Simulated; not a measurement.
# Cu2O (Cuprite) (Pn-3m): notebook

Aim: see how the results for Cu2O (Cuprite) move with the level of theory and the settings. Levels: PBE, RPBE. Tasks: band structure, single point, equation of state.

Program: an electronic-structure code. These are calculated values, not measurements. Logs are shortened: lines on timing, memory, paths and dates and some standing lists are left out, and cuts for length are marked.

**The experiment to reproduce.**

From “Importance of surface oxygen vacancies for ultrafast hot carrier relaxation and transport in Cu2O”, 2021, arxiv:2103.03167, for a bulk crystal of Cu2O: band gap 2.17 eV (direct).

How close the calculation comes is told below.

**1. The crystal as given**

The structure is cubic, space group Pn-3m (No. 224). The conventional cell has a = 4.260 Å, b = 4.260 Å, c = 4.260 Å, α = 90.00°, β = 90.00°, γ = 90.00°. Cu (site symmetry -3m) is surrounded by 2 O at 1.84 Å. Around O (site symmetry -43m) lie 4 Cu at 1.84 Å.

**2. Band structure, PBE**

File input.yaml:

```yaml
crystal:
  lattice:
    - [4.26, 0.0, 0.0]
    - [0.0, 4.26, 0.0]
    - [0.0, 0.0, 4.26]
  atoms:
    - { symbol: Cu, position: [0.75, 0.25, 0.75] }
    - { symbol: Cu, position: [0.75, 0.75, 0.25] }
    - { symbol: Cu, position: [0.25, 0.75, 0.75] }
    - { symbol: Cu, position: [0.25, 0.25, 0.25] }
    - { symbol: O, position: [0.5, 0.5, 0.5] }
    - { symbol: O, position: [0.0, 0.0, 0.0] }
hamiltonian:
  xc: pbe
  pseudopotentials: { kind: nc, source: spms }
kpoints:
  mp_grid: { grid: [6, 6, 6] }
  band_path:
    path:
      - [[0.0, 0.0, 0.0], [0.0, 0.5, 0.0], [0.5, 0.5, 0.0], [0.0, 0.0, 0.0], [0.5, 0.5, 0.5], [0.0, 0.5, 0.0]]
      - [[0.5, 0.5, 0.0], [0.5, 0.5, 0.5]]
    npoints: 14
scf:
  occupations: { method: fermi_dirac, width: 0.05 }
  n_extra_bands: 15
output:
  forces: true
  stress: true
  eigenvalues: true
  fatbands: true
  write_density: true
  write_potential: true
  elf: true
  volumetric_format: npy
```

Potentials or basis: SPMS NC.

Launch:

```
$ dft run input.yaml --threads 2 --pin off --max-ram 5120MiB --backend cpu --events-out ev --progress --plain --runs-dir out
```

Output:

```text
Warning: RAYON_NUM_THREADS=2 ignored (pool sized by the plan → 2); use --threads N
scf.n_extra_bands = 15 over 44 filled bands (N_el = 88.0): the run solves 59 bands
Engine: dft, aarch64-unknown-linux-gnu
Pseudopotentials: kind: nc
Pseudopotential: Cu, nc, valence charge 19, recommended cutoff 952.3985186095799 eV (normal), Cu.nc.paw
Pseudopotential: O, nc, valence charge 6, recommended cutoff 1034.032677347544 eV (normal), O.nc.paw
Functional definition: PBE
  parameter kappa = 0.804
  parameter beta = 0.06672455060314922
  exchange = pbe_x(kappa = kappa, mu = beta*pi^2/3)
  correlation = pbe_c(beta = beta)
Crystal: 6 atoms, lattice volume = 77.309 Å³
Basis set: ecut = 1034.032677347544 eV, 5743 PW (Γ), exchange–correlation on 90×90×90 points (8 copies of the dense FFT grid, shifted against one another)
Bands: 59, of which v1, the nominal top of the filled ones, is band 44 counted from 1 (43 counted from 0)
Symmetry: 48 space group operations
Space group: Pn-3m (ITA 224), of the structure as read, at distance tolerance 4.3e-5 Å
k-points: 20 of 216
Non-local potential: Cu, projectors of the file, l = 0: 2, l = 1: 2, l = 2: 2
Non-local potential: O, projectors of the file, l = 0: 2, l = 1: 2, l = 2: 1
Initial density: superposition of atomic densities (chi_scale 0.1, normalization cell, long waves kept (reshape's long-wave potential 0.00 eV rms))
Initial wavefunctions: pseudopotential atomic-orbital guess
Functional: x = pbe(κ = 0.804, μ = 0.2195149727645171), c = pbe(β = 0.06672455060314922)
SCF iter   1: F=—  HF=-20771.054722 eV  |F-HF|=—  |Δ(HF+E_count)|=         —  Δρ=9.13e-2  dr2=2.10e0  ethr=3.10e-3  ⟨swp⟩=6.0  Hψ=4498  notcnv=0  defer=20
preconditioner: auto → Resta (q_TF=auto, 2.788 Å⁻¹)  ε∞=7.1  [insulator: Δε(μ)=0.606 eV  Ē_g=12.752 eV  σ=0.050 eV  W_gap=0.99  n_scr=26 (ndim 8)  ℏωp=31.6 eV  f_vac=0.003  D(μ)=0.00/eV (n_scr^D=0)  ε∞_Penn≈7.1]
SCF iter   2: F=—  HF=-20770.547607 eV  |F-HF|=—  |Δ(HF+E_count)|=   5.07e-1  Δρ=3.85e-2  dr2=2.31e-1  ethr=2.38e-3  ⟨swp⟩=2.0  Hψ=1558  notcnv=0  defer=152
SCF iter   3: F=—  HF=-20770.495874 eV  |F-HF|=—  |Δ(HF+E_count)|=   5.17e-2  Δρ=1.08e-2  dr2=2.83e-2  ethr=2.63e-4  ⟨swp⟩=2.0  Hψ=1717  notcnv=0  defer=158
SCF iter   4: F=—  HF=-20770.493285 eV  |F-HF|=—  |Δ(HF+E_count)|=   2.59e-3  Δρ=2.68e-3  dr2=4.28e-3  ethr=3.22e-5  ⟨swp⟩=2.4  Hψ=1639  notcnv=0  defer=158
SCF iter   5: F=—  HF=-20770.493186 eV  |F-HF|=—  |Δ(HF+E_count)|=   9.93e-5  Δρ=1.47e-3  dr2=9.78e-4  ethr=4.87e-6  ⟨swp⟩=2.1  Hψ=1575  notcnv=0  defer=158
SCF iter   6: F=—  HF=-20770.493253 eV  |F-HF|=—  |Δ(HF+E_count)|=   6.70e-5  Δρ=3.60e-4  dr2=6.93e-5  ethr=1.11e-6  ⟨swp⟩=2.4  Hψ=1730  notcnv=0  defer=158
SCF iter   7: F=—  HF=-20770.493067 eV  |F-HF|=—  |Δ(HF+E_count)|=   1.86e-4  Δρ=5.14e-5  dr2=1.86e-6  ethr=7.88e-8  ⟨swp⟩=2.0  Hψ=1287  notcnv=0  defer=158
SCF iter   8: F=-20770.493068 eV  HF=-20770.493068 eV  |F-HF|=4.62e-8  |Δ(HF+E_count)|=   1.35e-6  Δρ=1.07e-5  dr2=6.70e-8  ethr=1.14e-10  ⟨swp⟩=12.8  Hψ=9139  notcnv=0
SCF 1 converged in 8 iterations: F = -20770.493068 eV  dr2 = 6.70e-8
NSCF: frozen V_eff on 86 k-points
SCF converged after 8 iterations
Free energy (F): -20770.493068 eV
Harris-Foulkes:  -20770.493068 eV  (|F-HF|=4.62e-8)
Internal energy: -20770.492926 eV  (E = F + TS)
E sigma→0 (E₀):  -20770.492997 eV
Entropy (-TS):   -0.000142 eV (-0.024 meV/atom)
Fermi energy:    12.134086 eV
--- Per-component energies (eV) ---
  E_band       = -1753.416095
  E_kinetic    = 9157.881950
  E_local      = -15906.275332  (includes V_loc(G=0)·N_el)
  E_nonlocal   = -6135.809302
  E_hartree    = 6948.714202
  E_xc         = -2584.745295
  E_vxc        = -2766.633277  (∫ρ·V_xc dr)
  E_ewald      = -12250.259150
  E_smearing   = -0.000142  (= −TS)
  E_closure    = 0.000000  (closes the sum)
  Σ components = -20770.493068   (vs F -20770.493068, Δ=0.00e0)
--- Forces (eV/Å), atoms counted from 1 ---
  atom   1  Cu     0.00000000    -0.00000000     0.00000000
  atom   2  Cu     0.00000000    -0.00000000     0.00000000
  atom   3  Cu     0.00000000    -0.00000000     0.00000000
  atom   4  Cu     0.00000000    -0.00000000     0.00000000
  atom   5  O      0.00000000     0.00000000     0.00000000
  atom   6  O     -0.00000000    -0.00000000     0.00000000
  max |Σ_I F_I| component: 9.25e-18 eV/Å
--- Stress (GPa, compression-positive) ---
        3.592688       0.000000       0.000000
        0.000000       3.592688       0.000000
        0.000000       0.000000       3.592688
  P = ⅓ Tr σ = 3.5927 GPa (35.927 kbar)
--- Band table (eV; the first three rows and the last of 20) ---
  k-point 0: bands = ["-100.1755", "-100.1740", "-100.1740", "-100.1740", "-57.8437", "-57.8297", "-57.8297", "-57.8297", "-57.4799", "-57.4799", "-57.4723", "-57.4723", "-57.4723", "-57.4689", "-57.4689", "-57.4689", "-8.3901", "-7.6338", "4.4867", "4.4867", "4.4867", "6.9213", "6.9213", "6.9213", "6.9318", "8.8992", "8.8992", "8.9915", "8.9915", "8.9915", "9.9253", "9.9253", "10.0347", "10.0347", "10.0347", "10.1423", "10.1423", "10.1423", "10.4370", "10.4370", "10.4370", "11.8517", "11.8517", "11.8517", "12.3219", "13.0345", "13.0345", "19.7118", "19.7118", "19.7118", "21.1126", "21.1126", "21.1126", "22.3387", "24.4992", "24.4992", "24.4992", "24.5611", "24.5611"]
  k-point 1: bands = ["-100.1754", "-100.1741", "-100.1740", "-100.1740", "-57.8428", "-57.8306", "-57.8297", "-57.8297", "-57.4794", "-57.4792", "-57.4728", "-57.4721", "-57.4721", "-57.4696", "-57.4691", "-57.4691", "-8.3390", "-7.6836", "4.5568", "4.5882", "4.5882", "6.3444", "6.6677", "6.6677", "7.3771", "8.9481", "8.9886", "9.0590", "9.1943", "9.1943", "9.9070", "9.9453", "9.9742", "10.0476", "10.0611", "10.0611", "10.2032", "10.2032", "10.2925", "10.4051", "10.4051", "10.9921", "11.7803", "11.7803", "12.5611", "13.4821", "13.9445", "19.2572", "19.5813", "19.5813", "19.8008", "20.5368", "20.5368", "23.3401", "24.3552", "24.6718", "25.2469", "25.2469", "26.2250"]
  k-point 2: bands = ["-100.1751", "-100.1744", "-100.1740", "-100.1740", "-57.8402", "-57.8332", "-57.8297", "-57.8297", "-57.4780", "-57.4772", "-57.4742", "-57.4717", "-57.4717", "-57.4717", "-57.4695", "-57.4695", "-8.1994", "-7.8205", "4.7767", "4.8601", "4.8601", "5.7074", "6.1646", "6.1646", "7.8418", "8.8680", "9.0980", "9.3453", "9.5466", "9.5466", "9.7080", "9.8007", "9.8606", "10.0008", "10.0102", "10.0102", "10.1374", "10.1669", "10.3256", "10.3256", "10.4741", "10.4741", "11.5896", "11.5896", "13.2129", "14.5313", "14.5733", "17.8387", "19.3203", "19.3203", "19.4715", "19.7830", "19.7830", "23.1355", "24.6476", "25.6253", "26.2501", "26.2501", "26.3451"]
  k-point 19: bands = ["-100.1745", "-100.1743", "-100.1743", "-100.1743", "-57.8442", "-57.8296", "-57.8296", "-57.8296", "-57.4792", "-57.4792", "-57.4792", "-57.4693", "-57.4693", "-57.4691", "-57.4691", "-57.4691", "-8.2116", "-7.7115", "4.5817", "4.5817", "4.5817", "6.0496", "6.0496", "6.0496", "8.6402", "8.6402", "8.6402", "9.3623", "9.3623", "9.6805", "9.6805", "9.6805", "9.9663", "9.9663", "9.9663", "10.1641", "10.1641", "10.1641", "10.3852", "10.3852", "10.8235", "11.3242", "11.3242", "11.3242", "14.2311", "14.2311", "14.2311", "16.6710", "16.6710", "16.6710", "18.8885", "19.4786", "25.7112", "25.7112", "26.8052", "26.8052", "26.8052", "28.0820", "28.0820"]
```

bands.tsv:

```text
[... 103 lines left out ...]
```

Run time: 40 s. Hardware: 2 threads of Arm Neoverse V1, shared host; peak memory 0.98 GiB.

Results:

- Free energy: -20770.4931 eV
- Pressure: 3.6 GPa
- Band gap on the k mesh: 0.47 eV, direct
- Band gap along the path: 0.47 eV, direct

Levels at the corners of the path, in eV from the valence-band top:
| point | band 42 | band 43 | band 44 | band 45 | band 46 | band 47 |
| --- | --- | --- | --- | --- | --- | --- |
| Γ | 0.00 | 0.00 | 0.00 | 0.47 | 1.18 | 1.18 |
| X | -1.18 | -0.41 | -0.41 | 2.19 | 2.19 | 4.21 |
| M | -1.19 | -0.66 | -0.66 | 1.88 | 1.88 | 3.77 |
| Γ | 0.00 | 0.00 | 0.00 | 0.47 | 1.18 | 1.18 |
| R | -0.53 | -0.53 | -0.53 | 2.38 | 2.38 | 2.38 |
| X | -1.18 | -0.41 | -0.41 | 2.19 | 2.19 | 4.21 |
| M | -1.19 | -0.66 | -0.66 | 1.88 | 1.88 | 3.77 |
| R | -0.53 | -0.53 | -0.53 | 2.38 | 2.38 | 2.38 |

**3. Single point, RPBE, 12.11 Å³/atom (volume scaled by 0.94)**

File input.yaml:

```yaml
crystal:
  lattice:
    - [4.1730368231, 0.0, 0.0]
    - [0.0, 4.1730368231, 0.0]
    - [0.0, 0.0, 4.1730368231]
  atoms:
    - { symbol: Cu, position: [0.75, 0.25, 0.75] }
    - { symbol: Cu, position: [0.75, 0.75, 0.25] }
    - { symbol: Cu, position: [0.25, 0.75, 0.75] }
    - { symbol: Cu, position: [0.25, 0.25, 0.25] }
    - { symbol: O, position: [0.5, 0.5, 0.5] }
    - { symbol: O, position: [0.0, 0.0, 0.0] }
hamiltonian:
  xc: rpbe
  pseudopotentials: { kind: paw }
kpoints:
  mp_grid: { grid: [6, 6, 6] }
scf:
  occupations: { method: fermi_dirac, width: 0.05 }
output:
  forces: true
  stress: true
  eigenvalues: true
```

Potentials or basis: built-in PAW.

Launch:

```
$ dft run input.yaml --threads 2 --pin off --max-ram 5120MiB --backend cpu --events-out ev --progress --plain --runs-dir out
```

Output:

```text
Warning: RAYON_NUM_THREADS=2 ignored (pool sized by the plan → 2); use --threads N
Engine: dft, x86_64-unknown-linux-gnu
[... 74 lines left out ...]
  k-point 1: bands = ["-100.1367", "-100.1349", "-100.1348", "-100.1348", "-57.6321", "-57.6155", "-57.6142", "-57.6142", "-57.3771", "-57.3768", "-57.3683", "-57.3674", "-57.3674", "-57.3642", "-57.3634", "-57.3634", "-8.4983", "-7.7469", "4.5261", "4.5577", "4.5577", "6.4447", "6.7909", "6.7909", "7.4737", "8.9992", "9.0971", "9.1253", "9.3097", "9.3097", "10.0550", "10.0908", "10.1323", "10.2376", "10.2376", "10.2412", "10.4142", "10.4142", "10.4200", "10.5461", "10.5461", "11.2871", "12.2141", "12.2141", "13.2126", "13.7720", "14.3731", "20.0894", "20.4070", "20.4737", "20.4737", "21.1997"]
  k-point 2: bands = ["-100.1364", "-100.1353", "-100.1348", "-100.1348", "-57.6286", "-57.6190", "-57.6142", "-57.6142", "-57.3752", "-57.3742", "-57.3702", "-57.3669", "-57.3669", "-57.3669", "-57.3640", "-57.3640", "-8.3392", "-7.9049", "4.7704", "4.8566", "4.8566", "5.7753", "6.2285", "6.2285", "7.9419", "8.9919", "9.1629", "9.4324", "9.6619", "9.6619", "9.8355", "9.9290", "10.0228", "10.1501", "10.1813", "10.1813", "10.3197", "10.3544", "10.4639", "10.4639", "10.7421", "10.7421", "12.0136", "12.0136", "13.8714", "14.9267", "15.1173", "18.3523", "20.1873", "20.1873", "20.2159", "20.4086"]
  k-point 19: bands = ["-100.1355", "-100.1352", "-100.1352", "-100.1352", "-57.6341", "-57.6141", "-57.6141", "-57.6141", "-57.3768", "-57.3768", "-57.3768", "-57.3637", "-57.3637", "-57.3635", "-57.3635", "-57.3635", "-8.3519", "-7.7791", "4.5638", "4.5638", "4.5638", "6.1158", "6.1158", "6.1158", "8.7281", "8.7281", "8.7281", "9.5011", "9.5011", "9.7627", "9.7627", "9.7627", "10.1471", "10.1471", "10.1471", "10.3640", "10.3640", "10.3640", "10.5133", "10.5133", "11.2460", "11.6667", "11.6667", "11.6667", "14.6298", "14.6298", "14.6298", "17.4018", "17.4018", "17.4018", "19.5218", "20.6510"]
```

Wall time 1.8 s (2 threads of Intel Xeon Platinum 8559C (Emerald Rapids), shared host); peak memory 0.51 GiB.

Results:

- Free energy: -27656.9150 eV
- Pressure: 17.0 GPa
- Band gap on the k mesh: 0.68 eV, direct

Caveat: the pressure holds a Pulay correction of +0.4 GPa for the finite cutoff; the PAW data sets come from PBE, with cores solved anew for the run's functional, which leaves a small shift of forces and pressure.

**4. Single point, RPBE, 12.37 Å³/atom (volume scaled by 0.96)**

input.yaml: that of step 3 with these lines changed.

```diff
@@ -2,5 +2,5 @@
   lattice:
-    - [4.1730368231, 0.0, 0.0]
-    - [0.0, 4.1730368231, 0.0]
-    - [0.0, 0.0, 4.1730368231]
+    - [4.2024253747, 0.0, 0.0]
+    - [0.0, 4.2024253747, 0.0]
+    - [0.0, 0.0, 4.2024253747]
   atoms:
```

Launch:

```
$ dft run input.yaml --threads 2 --pin off --max-ram 5120MiB --backend cpu --events-out ev --progress --plain --runs-dir out
```

Wall time 1.8 s (2 threads of Intel Xeon Platinum 8559C (Emerald Rapids), shared host); peak memory 0.51 GiB.

It converged, with:

```yaml
Free_energy: -27657.0614 eV
Pressure: 13.5 GPa
Band_gap_on_the_k_mesh: 0.63 eV, direct
```

Caveat: the pressure holds a Pulay correction of +0.4 GPa for the finite cutoff; the PAW data sets come from PBE, with cores solved anew for the run's functional, which leaves a small shift of forces and pressure.

**5. Single point, RPBE, 12.63 Å³/atom (volume scaled by 0.98)**

input.yaml: that of step 4 with these lines changed.

```diff
@@ -2,5 +2,5 @@
   lattice:
-    - [4.2024253747, 0.0, 0.0]
-    - [0.0, 4.2024253747, 0.0]
-    - [0.0, 0.0, 4.2024253747]
+    - [4.2314085345, 0.0, 0.0]
+    - [0.0, 4.2314085345, 0.0]
+    - [0.0, 0.0, 4.2314085345]
   atoms:
```

Launch:

```
$ dft run input.yaml --threads 2 --pin off --max-ram 5120MiB --backend cpu --events-out ev --progress --plain --runs-dir out
```

Run time: 1.8 s. Hardware: 2 threads of Intel Xeon Platinum 8559C (Emerald Rapids), shared host; peak memory 0.51 GiB.

The run converged. Its results:

```yaml
Free_energy: -27657.1760 eV
Pressure: 10.4 GPa
Band_gap_on_the_k_mesh: 0.58 eV, direct
```

Caveat: the pressure holds a Pulay correction of +0.4 GPa for the finite cutoff; the PAW data sets come from PBE, with cores solved anew for the run's functional, which leaves a small shift of forces and pressure.

**6. Single point, RPBE, 12.88 Å³/atom**

input.yaml: that of step 5 with these lines changed.

```diff
@@ -2,5 +2,5 @@
   lattice:
-    - [4.2314085345, 0.0, 0.0]
-    - [0.0, 4.2314085345, 0.0]
-    - [0.0, 0.0, 4.2314085345]
+    - [4.26, 0.0, 0.0]
+    - [0.0, 4.26, 0.0]
+    - [0.0, 0.0, 4.26]
   atoms:
```

Potentials or basis: built-in PAW.

Launch:

```
$ dft run input.yaml --threads 2 --pin off --max-ram 5120MiB --backend cpu --events-out ev --progress --plain --runs-dir out
```

It took 1.7 s on 2 threads of Intel Xeon Platinum 8559C (Emerald Rapids), shared host; peak memory 0.51 GiB.

Results (log left out):

* Free energy: -27657.2622 eV
* Pressure: 7.6 GPa
* Band gap on the k mesh: 0.54 eV, direct

Caveat: the pressure holds a Pulay correction of +0.4 GPa for the finite cutoff; the PAW data sets come from PBE, with cores solved anew for the run's functional, which leaves a small shift of forces and pressure.

**7. Single point, RPBE, 13.14 Å³/atom (volume scaled by 1.02)**

input.yaml: that of step 6 with these lines changed.

```diff
@@ -2,5 +2,5 @@
   lattice:
-    - [4.26, 0.0, 0.0]
-    - [0.0, 4.26, 0.0]
-    - [0.0, 0.0, 4.26]
+    - [4.2882127427, 0.0, 0.0]
+    - [0.0, 4.2882127427, 0.0]
+    - [0.0, 0.0, 4.2882127427]
   atoms:
```

Launch:

```
$ dft run input.yaml --threads 2 --pin off --max-ram 5120MiB --backend cpu --events-out ev --progress --plain --runs-dir out
```

Run time: 1.6 s. Hardware: 2 threads of Intel Xeon Platinum 8559C (Emerald Rapids), shared host; peak memory 0.51 GiB.

It converged, with:

| Quantity | Value |
| --- | --- |
| Free energy | -27657.3227 eV |
| Pressure | 5.0 GPa |
| Band gap on the k mesh | 0.50 eV, direct |

Caveat: the pressure holds a Pulay correction of +0.4 GPa for the finite cutoff; the PAW data sets come from PBE, with cores solved anew for the run's functional, which leaves a small shift of forces and pressure.

**8. Single point, RPBE, 13.40 Å³/atom (volume scaled by 1.04)**

input.yaml: that of step 7 with these lines changed.

```diff
@@ -2,5 +2,5 @@
   lattice:
-    - [4.2882127427, 0.0, 0.0]
-    - [0.0, 4.2882127427, 0.0]
-    - [0.0, 0.0, 4.2882127427]
+    - [4.3160590603, 0.0, 0.0]
+    - [0.0, 4.3160590603, 0.0]
+    - [0.0, 0.0, 4.3160590603]
   atoms:
@@ -23 +23,5 @@
   eigenvalues: true
+  write_density: true
+  write_potential: true
+  elf: true
+  volumetric_format: npy
```

Launch:

```
$ dft run input.yaml --threads 2 --pin off --max-ram 5120MiB --backend cpu --events-out ev --progress --plain --runs-dir out
```

Run time: 2.2 s. Hardware: 2 threads of Intel Xeon Platinum 8559C (Emerald Rapids), shared host; peak memory 0.52 GiB.

Results (log left out):

```yaml
Free_energy: -27657.3604 eV
Pressure: 2.8 GPa
Band_gap_on_the_k_mesh: 0.46 eV, direct
```

Caveat: the pressure holds a Pulay correction of +0.4 GPa for the finite cutoff; the PAW data sets come from PBE, with cores solved anew for the run's functional, which leaves a small shift of forces and pressure.

**9. Single point, RPBE, 13.66 Å³/atom (volume scaled by 1.06)**

input.yaml: that of step 8 with these lines changed.

```diff
@@ -2,5 +2,5 @@
   lattice:
-    - [4.3160590603, 0.0, 0.0]
-    - [0.0, 4.3160590603, 0.0]
-    - [0.0, 0.0, 4.3160590603]
+    - [4.3435506235, 0.0, 0.0]
+    - [0.0, 4.3435506235, 0.0]
+    - [0.0, 0.0, 4.3435506235]
   atoms:
```

Potentials or basis: built-in PAW.

Launch:

```
$ dft run input.yaml --threads 2 --pin off --max-ram 5120MiB --backend cpu --events-out ev --progress --plain --runs-dir out
```

Wall time 2.3 s (2 threads of Intel Xeon Platinum 8559C (Emerald Rapids), shared host); peak memory 0.52 GiB.

Results (log left out):

```yaml
Free_energy: -27657.3777 eV
Pressure: 0.8 GPa
Band_gap_on_the_k_mesh: 0.42 eV, direct
```

Caveat: the pressure holds a Pulay correction of +0.4 GPa for the finite cutoff; the PAW data sets come from PBE, with cores solved anew for the run's functional, which leaves a small shift of forces and pressure.

**10. Equation of state, RPBE**

No new run: the results of the series are fitted here.

What came out:

```yaml
Equilibrium_volume: "13.77 Å³/atom (rough: see the caveat)"
Bulk_modulus: 97 GPa (rough)
```

Energy against volume, from the lowest point:
| volume (Å³/atom) | energy (meV/atom) |
| --- | --- |
| 12.112 | 77.12 |
| 12.369 | 52.72 |
| 12.627 | 33.62 |
| 12.885 | 19.24 |
| 13.142 | 9.16 |
| 13.400 | 2.89 |
| 13.658 | 0.00 |

Caveat: the potentials were made for another functional, which shifts forces and pressure; the minimum lies near or beyond the end of the volumes run; the run has no spin polarisation.

**11. How close it comes**

Step 2. A measured gap of Cu2O is 2.17 eV (direct; quoted in “Importance of surface oxygen vacancies for ultrafast hot carrier relaxation and transport in Cu2O”, 2021, arxiv:2103.03167); the calculated 0.47 eV misses it by -1.70 eV. So large a miss can be the level of theory's own, or it may mean another phase, state or a wrong row. The value is that of PBE, without temperature or zero-point motion. Semilocal functionals fall short of measured gaps as a rule.
